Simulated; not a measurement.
Hf2S: ideal fracture toughness from elastic constants and surface energies

Plane-wave DFT with scalar-relativistic PAW potentials. The crystal relaxes under PBE to P6_3/mmc with a = 3.388 Å, c = 11.805 Å, 19.56 Å³/atom. No spin polarisation. Whether it is the stable form of this composition wasn't checked.

Elastic constants with relaxed ions (PBEsol, cell P6_3/mmc with a = 3.340 Å, c = 11.709 Å, 420 eV, 12×12×4 k points) give Hill averages B = 142 GPa, G = 78 GPa, E = 199 GPa and ν = 0.266. Slabs with like faces (PBEsol) give, in J/m²:
| face, outer plane | planes | as cut | relaxed |
| --- | --- | --- | --- |
| (001) Hf | 12 | 2.47 | 2.45 |

**Question.** Estimate the Griffith toughness for cleavage on the cheapest of these faces, and the stress that breaks a crystal with an inner crack of half-length 1 μm.

**Answer.** The cheapest face computed is (001) Hf, γ = 2.45 J/m². A crack makes two faces, so G_c = 2γ = 4.91 J/m². In plane strain K_Ic = √(2γE/(1 − ν²)) = 1.02 MPa √m (1.03 with the unrelaxed γ). With σ_f = K_Ic/√(πa) and a = 1 μm the crystal breaks at 578 MPa. The estimate takes isotropic averages for a single crystal and only the faces computed, and it counts no plastic work. Pugh's ratio G/B = 0.55 is near the rule of thumb of 0.57 and decides nothing.

Spin–orbit coupling is left out, which can shift energies with elements as heavy as these.

Run times: 6 of the runs behind this (inputs of 6 to 12 atoms) took 43 s to 13 min of wall time each (median 3.9 min), on 1 to 2 threads of various Arm Neoverse and Intel Xeon processors. Among them: PBEsol cell relaxation, 83 s on 2 threads; PBEsol elastic-constant run, 13 min on 2 threads. This isn't a like-for-like benchmark. The hosts were shared, so the times are rough. The program was a development build.
